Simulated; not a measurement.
## K3ScF6 from KF and ScF3: a reaction energy, step by step

Computed with an electronic-structure code, Python API.

Input file `k3scf6_k3scf6_fm_3m.xyz`:
```text
10
Lattice="0.0 4.47663281 4.47663281 4.47663281 0.0 4.47663281 4.47663281 4.47663281 0.0" Properties=species:S:1:pos:R:3 pbc="T T T"
K     6.71494921    6.71494921    6.71494921
K     2.23831640    2.23831640    2.23831640
K     4.47663281    4.47663281    4.47663281
Sc    0.00000000    0.00000000    0.00000000
F     2.01063585    4.47663281    4.47663281
F     4.47663281    4.47663281    2.01063585
F     6.94262977    4.47663281    4.47663281
F     4.47663281    2.01063585    4.47663281
F     4.47663281    6.94262977    4.47663281
F     4.47663281    4.47663281    6.94262977
```

Contents of `k3scf6_kf_fm_3m.cif`:
```cif
data_KF
_cell_length_a 3.778567
_cell_length_b 3.778567
_cell_length_c 3.778567
_cell_angle_alpha 60.00000
_cell_angle_beta 60.00000
_cell_angle_gamma 60.00000
_symmetry_space_group_name_H-M 'P 1'
_symmetry_Int_Tables_number 1
loop_
_symmetry_equiv_pos_as_xyz
'x, y, z'
loop_
_atom_site_label
_atom_site_type_symbol
_atom_site_fract_x
_atom_site_fract_y
_atom_site_fract_z
K1 K    0.000000    0.000000    0.000000
F2 F    0.500000    0.500000    0.500000
```

The script reads `k3scf6_scf3_r_3c.vasp`:
```text
ScF3
1.0
   2.62222450    1.51394202    4.70307383
  -2.62222450    1.51394202    4.70307383
   0.00000000   -3.02788404    4.70307383
Sc F
2 6
Direct
   0.00000000    0.00000000    0.00000000
   0.50000000    0.50000000    0.50000000
   0.85230000    0.25000000    0.64770000
   0.64770000    0.85230000    0.25000000
   0.25000000    0.64770000    0.85230000
   0.14770000    0.75000000    0.35230000
   0.35230000    0.14770000    0.75000000
   0.75000000    0.35230000    0.14770000
```

Run as a notebook:

```python
from collections import Counter
import warnings

import dft as az
from ase.io import read
import numpy as np
```

```python
def compute(name, crystal):
    calc = (
        crystal.calculation()
        .functional(az.Functional.LDA)
        .basis(520)
        .kpoints(spacing=0.4)
        .occupations("fixed")
        .stress()
    )
    calc = calc.relax(force_tolerance=0.01, max_steps=60, cell=True)
    return calc.run(threads=1)
```

```python
def counts(outcome):
    return Counter(site.symbol for site in outcome.lattice.sites)
```

```python
def volume_per_atom(outcome):
    return abs(np.linalg.det(outcome.lattice.cell_ang)) / len(outcome.lattice.sites)
```

```python
warnings.simplefilter("ignore")
```

```python
phases = {}
k3scf6_fm_3m = az.Crystal.from_extxyz("k3scf6_k3scf6_fm_3m.xyz")
phases["K3ScF6 Fm-3m"] = k3scf6_fm_3m
atoms = read("k3scf6_kf_fm_3m.cif")
kf_fm_3m = az.Crystal.from_ase(atoms)
phases["KF Fm-3m"] = kf_fm_3m
atoms = read("k3scf6_scf3_r_3c.vasp", format="vasp")
scf3_r_3c = az.Crystal.from_ase(atoms)
phases["ScF3 R-3c"] = scf3_r_3c
```

```python
done = {name: compute(name, crystal) for name, crystal in phases.items()}
```

```python
elements = sorted(counts(done["K3ScF6 Fm-3m"]))
matrix = np.array([[counts(done[name])[e] for name in ("KF Fm-3m", "ScF3 R-3c")] for e in elements], float)
x = np.linalg.lstsq(matrix, [counts(done["K3ScF6 Fm-3m"])[e] for e in elements], rcond=None)[0]
energy = done["K3ScF6 Fm-3m"].report["energy_sigma0_ev"] - sum(k * done[name].report["energy_sigma0_ev"] for k, name in zip(x, ("KF Fm-3m", "ScF3 R-3c")))
n = len(done["K3ScF6 Fm-3m"].lattice.sites)
before = sum(k * len(done[name].lattice.sites) * volume_per_atom(done[name]) for k, name in zip(x, ("KF Fm-3m", "ScF3 R-3c"))) / n
print(f"{x[0]:.3f} cells of KF Fm-3m + {x[1]:.3f} cells of ScF3 R-3c -> 1 cell of K3ScF6 Fm-3m")
print(f"reaction energy {1000 * energy / n:+.1f} meV/atom ({96.4853 * energy / n:+.2f} kJ per mole of atoms)")
print(f"volume per atom {before:.3f} -> {volume_per_atom(done['K3ScF6 Fm-3m']):.3f} A^3")
```

    3.000 cells of KF Fm-3m + 0.500 cells of ScF3 R-3c -> 1 cell of K3ScF6 Fm-3m
    reaction energy -35.2 meV/atom (-3.40 kJ per mole of atoms)
    volume per atom 16.301 -> 16.659 A^3

The reaction energy is -35.2 meV an atom, so the product lies below the reactants. The volume per atom goes from 16.301 to 16.659 Å³ (+2.2 %).

What to keep in mind:
- The run is spin-unpolarised.
- The cells come from databases of deposited and of computed structures, and not all need be stable phases.
- The reactants and the product are the structures named, not necessarily the lowest of each compound, so sign and change of volume hang on that choice. A semilocal functional's error on such energies is often 0.05 to 0.1 eV an atom, and 0.1 to 0.3 eV against gases such as O2 or F2.
- The whole script took 60 s on 1 thread of Intel(R) Xeon(R) Platinum 8488C (Sapphire Rapids), on a shared host, peak memory 0.62 GiB.
